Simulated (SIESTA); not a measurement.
# ErSi (Cmcm) in SIESTA: runs at scaled volumes, part 2 of 2

SIESTA 5.4.2.

### Step 4. Single point, PBEsol, collinear spin, ferromagnetic start, 20.11 Å³/atom

Contents of ErSi.fdf:

```
SystemName                      ErSi
SystemLabel                     ErSi
NumberOfSpecies                 2
NumberOfAtoms                   4
%block ChemicalSpeciesLabel
  1  68 Er
  2  14 Si
%endblock ChemicalSpeciesLabel

LatticeConstant                 1.0 Ang
%block LatticeVectors
     2.0834223946    -5.1417573424     0.0000000000
     2.0834223946     5.1417573424     0.0000000000
     0.0000000000     0.0000000000     3.7536368197
%endblock LatticeVectors
AtomicCoordinatesFormat         Fractional
%block AtomicCoordinatesAndAtomicSpecies
     0.1420000000     0.8580000000     0.2500000000  1  Er
     0.8580000000     0.1420000000     0.7500000000  1  Er
     0.4130000000     0.5870000000     0.2500000000  2  Si
     0.5870000000     0.4130000000     0.7500000000  2  Si
%endblock AtomicCoordinatesAndAtomicSpecies

%block kgrid.MonkhorstPack
    7   0   0  0.0
    0   7   0  0.0
    0   0   7  0.0
%endblock kgrid.MonkhorstPack
XC.Functional                   GGA
XC.Authors                      PBEsol
PAO.BasisSize                   DZP
PAO.EnergyShift                 0.003 Ry
Mesh.Cutoff                     800 Ry
Spin                            polarized
%block DM.InitSpin
    1   3.000
    2   3.000
    3   0.000
    4   0.000
%endblock DM.InitSpin
OccupationFunction              FD
ElectronicTemperature           0.05 eV
MaxSCFIterations                200
SCF.MustConverge                false
SCF.Mixer.Method                Pulay
SCF.Mixer.Weight                0.1
SCF.Mixer.History               10
SCF.DM.Tolerance                5.0e-05
SCF.H.Tolerance                 1.0e-03 eV
WriteForces                     true
Charge.Mulliken                 end
%block SyntheticAtoms
  1
  6 6 5 5
  2.0 0.0 1.0 0.0
%endblock SyntheticAtoms
%block PAO.Basis
  Er 5
  n=5 0 2
    3.497 0.000
  n=6 0 2
    8.378 0.000
  n=5 1 2
    4.240 0.000
  n=6 1 1
    8.378
  n=5 2 2
    8.686 0.000
%endblock PAO.Basis
```

Potentials or basis: PseudoDojo 0.4 standard with PseudoDojo 3+ lanthanides (4f in the core) (PBE and PBEsol files), DZP (energy shift 0.003 Ry; two zetas on semicore shells).

Launch:

```bash
siesta ErSi.fdf > ErSi.out 2>&1
```

ErSi.out:

```text
Version         : 5.4.2

[... 6 lines left out ...]
 NOTE: Please see the manual for full details and compatibility measures.

reinit: Reading from file ErSi.fdf

reinit: -----------------------------------------------------------------------
reinit: System Name: ErSi
reinit: -----------------------------------------------------------------------
reinit: System Label: ErSi
reinit: -----------------------------------------------------------------------

NOTE on units for spin output:
{S} is the spin magnetic moment, in units of the Bohr magneton,
assuming a g-factor for the electron spin of exactly 2.
The spin magnetic moment is then numerically equal to the charge inbalance,
in units of electrons, between the spin-up and -down channels.

initatom: Reading input for the pseudopotentials and atomic orbitals ----------
Species number:   1 Atomic number:   68 Label: Er
Species number:   2 Atomic number:   14 Label: Si

Ground state valence configuration (from tables):   6s02  6p00  5d00  4f12
Ground state valence configuration (from tables):   3s02  3p02  3d00  4f00
Er: Ground state valence configuration (custom):   6s 2.00000  6p 0.00000  5d 1.00000  5f 0.00000
Number of species with custom GS valence config:  1

---- Processing specs for species: Er
Reading pseudopotential information in PSML from:
  Er.psml
PSML file version: 1.1
Using libxc ids:  101 130
GGA--PBE XC_GGA_X_PBE--XC_GGA_C_PBE pb
Semicore shell(s) with  8 electrons included in the valence for Er

---- Processing specs for species: Si
Reading pseudopotential information in PSML from:
  Si.psml
PSML file version: 1.1
Using libxc ids:  116 133
[... 691 lines left out ...]

mulliken: Atomic and Orbital Populations:

mulliken: Spin UP

Species: Er
Atom  Qatom  Qorb
               5s      5s      6s      6s      5py     5pz     5px     5py
               5pz     5px     6py     6pz     6px     5dxy    5dyz    5dz2
               5dxz    5dx2-y2 5dxy    5dyz    5dz2    5dxz    5dx2-y2
   1  5.023   0.920   0.027   0.093  -0.009   0.959   0.958   0.964   0.027
              0.029   0.026   0.059   0.070   0.038   0.113   0.209   0.155

              0.150   0.124   0.037  -0.005   0.013   0.029   0.037
   2  5.023   0.920   0.027   0.093  -0.009   0.959   0.958   0.964   0.027
              0.029   0.026   0.059   0.070   0.038   0.113   0.209   0.155

              0.150   0.124   0.037  -0.005   0.013   0.029   0.037

Species: Si
Atom  Qatom  Qorb
               3s      3s      3py     3pz     3px     3py     3pz     3px
               3Pdxy   3Pdyz   3Pdz2   3Pdxz   3Pdx2-y2
   3  2.478   0.885  -0.049   0.332   0.398   0.436   0.104   0.053   0.087
              0.040   0.075   0.043   0.031   0.042
   4  2.478   0.885  -0.049   0.332   0.398   0.436   0.104   0.053   0.087
              0.040   0.075   0.043   0.031   0.042

mulliken: Qtot =       15.000

mulliken: Spin DOWN

Species: Er
Atom  Qatom  Qorb
               5s      5s      6s      6s      5py     5pz     5px     5py
               5pz     5px     6py     6pz     6px     5dxy    5dyz    5dz2
               5dxz    5dx2-y2 5dxy    5dyz    5dz2    5dxz    5dx2-y2
   1  5.022   0.920   0.027   0.093  -0.009   0.959   0.958   0.964   0.027
              0.029   0.026   0.059   0.070   0.038   0.113   0.209   0.155

              0.150   0.124   0.037  -0.005   0.013   0.029   0.037
   2  5.022   0.920   0.027   0.093  -0.009   0.959   0.958   0.964   0.027
              0.029   0.026   0.059   0.070   0.038   0.113   0.209   0.155

              0.150   0.124   0.037  -0.005   0.013   0.029   0.037

Species: Si
Atom  Qatom  Qorb
               3s      3s      3py     3pz     3px     3py     3pz     3px
               3Pdxy   3Pdyz   3Pdz2   3Pdxz   3Pdx2-y2
   3  2.478   0.885  -0.049   0.332   0.398   0.436   0.104   0.053   0.087
              0.040   0.075   0.043   0.031   0.042
   4  2.478   0.885  -0.049   0.332   0.398   0.436   0.104   0.053   0.087
              0.040   0.075   0.043   0.031   0.042

mulliken: Qtot =       15.000

Mulliken Atomic Populations:
Atom #   charge [q] valence [e]      Sz [e]  Species
     1     0.955050   10.044950    0.000061  Er
     2     0.955051   10.044949    0.000061  Er
     3    -0.955050    4.955050    0.000006  Si
     4    -0.955050    4.955050    0.000006  Si
 Total    -0.000000                0.000134

Job completed
```

It took 7.7 min on 1 thread of Intel Xeon 6975P-C (Granite Rapids), shared host; peak memory 0.94 GiB.

Results:

```
Free energy            : -2684.1066 eV
Pressure               : 1.3 GPa
Largest force          : 1.179 eV/Å
Band gap on the k mesh : none (metal or under the smearing width)
Net moment             : 0.00 μB per cell
```

Caveat: the magnetic or orbital state may not be the lowest; the potentials were made for another functional, which shifts forces and pressure; short orbitals over semicore shells can move pressures by several GPa; spin-orbit coupling is left out, which moves the levels of the heavy elements; the 4f electrons are frozen in the core as for a trivalent ion, so they carry no moment and show no levels; the basis of atomic orbitals isn't converged, which shifts pressures, moduli and gaps.
